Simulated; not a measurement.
## WN2: band structure with HSE06

Crystal: WN2.

```
CELL_PARAMETERS angstrom
2.91641 0.00000 0.00000
-1.45821 2.52569 0.00000
0.00000 0.00000 3.90111
ATOMIC_POSITIONS crystal
W 0.66667 0.33333 0.50000
N 0.00000 0.00000 0.18175
N 0.00000 0.00000 0.81825
```

The cell comes from a database or a generator and needn't be the stable form of this composition.

```json
{
 "Program": "unnamed code",
 "Task": "band structure",
 "Functional": "HSE06",
 "Potentials or basis": "built-in PAW",
 "Cutoff": "420 eV (not typed: the program's choice for these potentials)",
 "k mesh": "8 × 8 × 6",
 "Occupations": "fermi-dirac, width 0.05 eV",
 "Spin": "no spin polarisation",
 "Path": "[[\"G\", \"M\", \"K\", \"G\", \"A\", \"L\", \"H\", \"A\"], [\"L\", \"M\"], [\"K\", \"H\"]]",
 "Points for each segment of the path": "4"
}
```

| Property | Result |
| --- | --- |
| Pressure | -8.3 GPa |
| Largest force | 0.015 eV/Å |
| Band gap along the path | 1.65 eV, indirect (least direct gap 2.21 eV) |

Forces in eV/Å, atoms in the order of the input:
```
W    0.000  0.000  0.000
N    0.000  0.000 -0.015
N    0.000  0.000  0.015
```

Stress tensor (GPa, compression positive):
```
 -7.07   0.00   0.00
  0.00  -7.07   0.00
  0.00   0.00 -10.87
```

Levels at the corners of the path, in eV from the valence-band top:
```tsv
point	band 9	band 10	band 11	band 12	band 13	band 14	band 15	band 16
Γ	-6.94	-2.41	-2.41	-1.32	2.00	2.00	4.31	5.24
M	-5.72	-4.49	-3.67	-2.54	3.87	4.20	6.45	8.62
K	-7.95	-6.74	-1.49	-1.16	1.65	5.72	5.78	9.35
Γ	-6.94	-2.41	-2.41	-1.32	2.00	2.00	4.31	5.24
A	-5.74	-4.98	-4.98	-3.75	3.37	3.37	5.60	5.60
L	-7.22	-6.30	-2.26	-1.44	4.59	4.69	5.14	5.73
H	-6.96	-4.45	-4.21	0.00	2.21	2.35	5.40	6.76
A	-5.74	-4.98	-4.98	-3.75	3.37	3.37	5.60	5.60
L	-7.22	-6.30	-2.26	-1.44	4.59	4.69	5.14	5.73
M	-5.72	-4.49	-3.67	-2.54	3.87	4.20	6.45	8.62
K	-7.95	-6.74	-1.49	-1.16	1.65	5.72	5.78	9.35
H	-6.96	-4.45	-4.21	0.00	2.21	2.35	5.40	6.76
```

It took 60 s on 1 × NVIDIA H100 80GB HBM3 with 2 threads of AMD EPYC 7R13 Processor (Zen 3) (shared host), peak memory 2.6 GiB.

Caveat: the pressure holds a Pulay correction of +0.6 GPa for the finite cutoff; spin-orbit coupling is left out, which moves the levels of the heavy elements; the PAW data sets come from PBE, with cores solved anew for the run's functional, which leaves a small shift of forces and pressure; the thresholds are loose for stress.
